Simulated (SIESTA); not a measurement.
**TiSi under changes of volume**

One of the cells (14.684 Å³/atom); the others are scaled copies at fixed shape and fractional positions:

```
CELL_PARAMETERS angstrom
3.79895 0.00000 0.00000
0.00000 1.80670 2.13948
0.00000 -1.80670 2.13948
ATOMIC_POSITIONS crystal
Ti 0.00000 0.04484 0.04484
Si 0.50000 0.55666 0.55666
```

The cell comes from a database or a generator and needn't be the stable form of this composition.

```yaml
Program: SIESTA 5.4.2
Functional: LDA
Potentials_or_basis: PseudoDojo 0.4 standard (LDA files)
Basis: DZP (energy shift 0.003 Ry; two zetas on semicore shells)
Grid_cutoff: 800 Ry
Energy_shift: 0.003 Ry
k_mesh: 7 × 10 × 10
Occupations: fermi-dirac, width 0.05 eV
Spin: no spin polarisation
```

```csv
volume (Å³/atom),energy over the lowest point (meV/atom),pressure (GPa),largest force (eV/Å)
13.803,0.00,1.1,0.056
14.097,1.03,-2.1,0.050
14.391,7.58,-5.0,0.044
14.684,19.13,-7.5,0.038
14.978,35.18,-9.9,0.032
15.272,?,?,?
15.566,78.98,-13.8,0.020
```

Q: What does the run at 15.272 Å³/atom give?

A: Energy over the lowest point 55.27 meV/atom; pressure -12.0 GPa; largest force 0.026 eV/Å.

Worked out: A Birch-Murnaghan fit of order 3 (a polynomial in V^(-2/3)) to the other rows has its minimum at 13.90 Å³/atom with B0 = V·E''(V) = 154 GPa and B' = 4.1 at fixed shape and positions, which overstates the stiffness. It gives 55.27 meV/atom at 15.272 Å³/atom, against the run's 55.27, and -dE/dV = -12.0 GPa, against -12.0.

Energies are extrapolated to zero smearing.

Caveats: the basis of atomic orbitals isn't converged, which shifts pressures, moduli and gaps.

Timing: 7 timed runs behind this (LDA single point; inputs of 2 atoms) needed 78 to 88 s of wall time each (median 83 s), on one thread of Arm Neoverse V2. Launch command of the longest: `siesta TiSi.fdf > TiSi.out 2>&1`. The hosts were shared with other jobs, which can slow a run.
